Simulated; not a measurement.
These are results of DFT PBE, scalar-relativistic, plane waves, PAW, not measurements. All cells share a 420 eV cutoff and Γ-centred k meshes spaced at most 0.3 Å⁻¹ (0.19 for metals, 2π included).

Temperature and zero-point effects are left out. Only the structures computed here compete, so a lower one can exist. For metals, differences of a few meV/atom aren't resolved. No run is spin-polarised.

Problem. Which of these relaxed structures of Be₅Pd is the lowest in energy?
A.

```cif
data_structure
_symmetry_space_group_name_H-M 'F-43m'
_symmetry_Int_Tables_number 216
_cell_length_a 5.9886
_cell_length_b 5.9886
_cell_length_c 5.9886
_cell_angle_alpha 90.000
_cell_angle_beta 90.000
_cell_angle_gamma 90.000
_cell_volume 214.77
loop_
_atom_site_label
_atom_site_type_symbol
_atom_site_symmetry_multiplicity
_atom_site_Wyckoff_symbol
_atom_site_fract_x
_atom_site_fract_y
_atom_site_fract_z
_atom_site_occupancy
Be1 Be 4 c 0.25000 0.25000 0.25000 1
Be2 Be 16 e 0.12480 0.37520 0.87520 1
Pd1 Pd 4 a 0.00000 0.00000 0.00000 1
```

B.

```cif
data_structure
_symmetry_space_group_name_H-M 'P6/mmm'
_symmetry_Int_Tables_number 191
_cell_length_a 4.2409
_cell_length_b 4.2409
_cell_length_c 3.5237
_cell_angle_alpha 90.000
_cell_angle_beta 90.000
_cell_angle_gamma 120.000
_cell_volume 54.88
loop_
_atom_site_label
_atom_site_type_symbol
_atom_site_symmetry_multiplicity
_atom_site_Wyckoff_symbol
_atom_site_fract_x
_atom_site_fract_y
_atom_site_fract_z
_atom_site_occupancy
Be1 Be 2 c 0.33333 0.66667 0.00000 1
Be2 Be 3 g 0.50000 0.00000 0.50000 1
Pd1 Pd 1 a 0.00000 0.00000 0.00000 1
```

Solution. A. The F-43m (No. 216) one; the other lies 91 meV/atom higher.

Cost: 5 of the runs behind this (PBE cell relaxation) took 4.3 to 40 s of wall time each (median 30 s), on 1 to 2 threads of Arm Neoverse V2 or Intel Xeon Platinum 8488C (Sapphire Rapids), where recorded. Launch command of the longest: `dft run input.yaml --threads 1 --pin off --max-ram 2560MiB --backend cpu --events-out ev --progress --plain --runs-dir out`. Some hosts were shared with other jobs. The program was a development build.
